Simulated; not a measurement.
Runs of the program on SiOs. The structure is cubic, space group Pm-3m (No. 221). Conventional cell: a = 2.938 Å, b = 2.938 Å, c = 2.938 Å, α = 90.00°, β = 90.00°, γ = 90.00°. Os (site symmetry m-3m) has 8 Si at 2.54 Å as nearest neighbours. Si (site symmetry m-3m) is surrounded by 8 Os at 2.54 Å. The cell comes from a database or a generator and needn't be the stable form of this composition.

```tsv
task	level	potentials or basis	spin	U	cell	k mesh	cutoff (eV)	smearing	driver	points for each segment of the path	optimizer	fmax	steps	other keys	mesh quality	gap on the mesh (eV)	pressure (GPa)
single point	PBE+D3(BJ)-ATM	PseudoDojo standard (PBE files)	SOC, no magnetisation	-	volume scaled by 0.92	9 × 9 × 9	1007	cold 0.1 eV	-	-	-	-	-	-	not flagged	none	30.9
band structure	PBEsol+D3(BJ)	NC	SOC, no magnetisation	-	as given	9 × 9 × 9	1007	tetrahedron	chain	14	-	-	-	-	not flagged	none	(a)
relaxation of cell and atoms	r2SCAN+D3(BJ)+U	as the typed override names	non-collinear, program default start, SOC	Os d U_eff = 4.0 eV	relaxed	8 × 8 × 8	500	methfessel-paxton 0.1 eV	calculator	-	FIRE	0.03	30	hamiltonian.hubbard = {"sites": [{"species": "Os", "l": "d", "u_eff": 	not flagged	-	0.0
elastic constants	r2SCAN+D4	JTH PAW	off	-	as given	6 × 6 × 6	600	cold 0.025 eV	chain	-	-	-	-	-	not flagged	none	-2.1
projected density of states	B3LYP+D4	built-in PAW	off	-	as given	5 × 5 × 5	420	gaussian 0.1 eV	chain	-	-	-	-	scf.n_extra_bands = 4	coarse	none	-4.2
single point	PBE	built-in PAW	SOC, no magnetisation	-	atoms moved at random, drawn with an rms of 0.15 Å	7 × 7 × 7	420	methfessel-paxton 0.1 eV	chain	-	-	-	-	-	not flagged	none	9.7
single point	B3LYP+D4	PseudoDojo PBEsol	off	-	as given	6 × 6 × 6	1007	methfessel-paxton 0.05 eV	chain	-	-	-	-	-	not flagged	none	-2.5
single point	PBE+D3(BJ)+ATM	NC	SOC, no magnetisation	-	volume scaled by 0.92	9 × 9 × 9	1007	cold 0.1 eV	chain	-	-	-	-	-	not flagged	none	30.9
```

Fill in the values left out.

(a) -8.4.

Caveats: some runs use coarse meshes; pairwise dispersion overbinds metals, which lowers pressure and volume (some runs); the potentials were made for another functional, which shifts forces and pressure (some runs); the thresholds are loose for stress (some runs); with tetrahedron occupations forces and stress needn't match the slope of the energy (some runs); the U is typed as a test and isn't derived for this compound (some runs); the dispersion damping was fitted for another functional or another form of the correction (some runs); elastic constants of metals need much finer meshes, so these are rough (some runs).

A k mesh can miss the band edges, and rows without SOC leave out spin-orbit coupling on Os.

A gap of «none» marks a metal or a gap under the smearing width.

The runs don't all hold the same shells in valence.

Cost: 8 timed runs behind this (inputs of 2 atoms) took 5.2 to 24 s of wall time each (median 12 s), on 2 threads of Arm Neoverse V2. Among them: r2SCAN+D4 elastic-constant run, 9.2 s; PBE single point with spin-orbit coupling, 11 s; B3LYP+D4 single point, 16 s; PBEsol+D3(BJ) band structure with spin-orbit coupling, 20 s; r2SCAN+D3(BJ) cell relaxation, 24 s. The times give a sense of scale, and aren't a controlled comparison. The hosts were shared with other jobs. The program was a development build.
